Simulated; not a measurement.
## PdRh: the effect of functional

The system is PdRh.

```
Pd Rh
1.0
     1.36996    0.79095    4.46508
    -1.36996    0.79095    4.46508
     0.00000   -1.58189    4.46508
Pd Rh
1 1
Cartesian
  0.0000 0.0000 0.0000
  0.0000 0.0000 6.6976
```

The cell comes from a database or a generator and needn't be the stable form of this composition.

The cell isn't the ideal one: volume scaled by 0.98.

Alike in all runs:

```yaml
Program: an electronic-structure code
Task: single point
Potentials_or_basis: built-in PAW
k_mesh: 11 × 11 × 11
Occupations: fermi-dirac, width 0.05 eV
Spin: no spin polarisation
```

Question: One run gave: pressure -7.8 GPa. Which functional did it use?
A. LDA
B. PBEsol
C. r2SCAN

Answer: B.

| functional | cutoff | pressure (GPa) |
| --- | --- | --- |
| LDA | 420 eV (not typed: the program's choice for these potentials) | -13.6 |
| PBEsol | 420 eV (not typed: the program's choice for these potentials) | -7.8 |
| r2SCAN | 500 eV (not typed: the program's choice for these potentials) | -3.3 |

Caveats: the PAW data sets come from PBE, with cores solved anew for the run's functional, which leaves a small shift of forces and pressure.

Runs at the PBE level aren't shown here.

Wall-clock times with 2 atoms in the input: LDA single point, 4.1 s; PBEsol single point, 5.2 s; r2SCAN single point, 8 s. They ran on one thread of Intel Xeon at 2.3 GHz. This isn't a like-for-like benchmark. The hosts were shared with other jobs. The program was a development build.
